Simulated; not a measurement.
(100) slab cut from the bulk of InSb, 15 Å of vacuum:

```
CELL_PARAMETERS angstrom
4.69155 0.00000 0.00000
0.00000 4.69155 0.00000
0.00000 0.00000 26.61099
ATOMIC_POSITIONS crystal
Sb 0.00000 0.50000 0.28184
In 0.50000 0.50000 0.34417
Sb 0.50000 0.00000 0.40650
In 0.00000 0.00000 0.46883
Sb 0.00000 0.50000 0.53117
In 0.50000 0.50000 0.59350
Sb 0.50000 0.00000 0.65583
In 0.00000 0.00000 0.71816
```

All numbers below come from an electronic-structure code, DFT PBE, scalar-relativistic, plane waves, PAW. Plane waves to 420 eV, a k mesh through Γ of 8×8×1 on the computed 8-atom cell and Gaussian smearing (0.10 eV); no spin polarisation. A dipole correction removes the field between periodic images along c.

This base run converges in 10 iterations with a largest force of 0.464 eV/Å and a work function of 4.21 eV on the top face.

One setting at a time is then changed, some of them on purpose to poor values; changes count from the base run, energies are extrapolated to zero smearing, γ keeps the base's bulk energy, atoms stay where they are, a change of functional drops any dispersion correction, and risky runs are capped at 50 to 100 iterations.

Q: What happens with occupations methfessel-paxton 0.2 eV?

A: It converges in 9 iterations; ΔE (meV/atom) -0.4, Δγ (J/m²) -0.001, Δφ top (eV) +0.01, largest force (eV/Å) 0.465, largest change of a force (eV/Å) 0.008.

Q: What happens with mixing β = 0.02?

A: It converges in 12 iterations; ΔE (meV/atom) 0.0, Δγ (J/m²) 0.000, Δφ top (eV) 0.00, largest force (eV/Å) 0.464, largest change of a force (eV/Å) 0.000.

Q: What happens with isolated along c?

A: It converges in 10 iterations; ΔE (meV/atom) 0.0, Δγ (J/m²) 0.000, Δφ top (eV) 0.00, largest force (eV/Å) 0.464, largest change of a force (eV/Å) 0.000.

Q: What happens with occupations fixed?

A: It converges in 18 iterations; ΔE (meV/atom) +19.5, Δγ (J/m²) +0.057, Δφ top (eV) -0.45, largest force (eV/Å) 0.373, largest change of a force (eV/Å) 0.274.

Q: What happens with k mesh 8×8×3?

A: It converges in 10 iterations; ΔE (meV/atom) 0.0, Δγ (J/m²) 0.000, Δφ top (eV) 0.00, largest force (eV/Å) 0.464, largest change of a force (eV/Å) 0.000.

Spin-orbit coupling is left out, which matters for the bands of heavy elements. In some of the runs (vacuum 7) charge leaks into the vacuum, so their work functions can be off.

Cost: 9 runs of about 18 core-minutes in all, on Arm Neoverse V2 (shared hosts).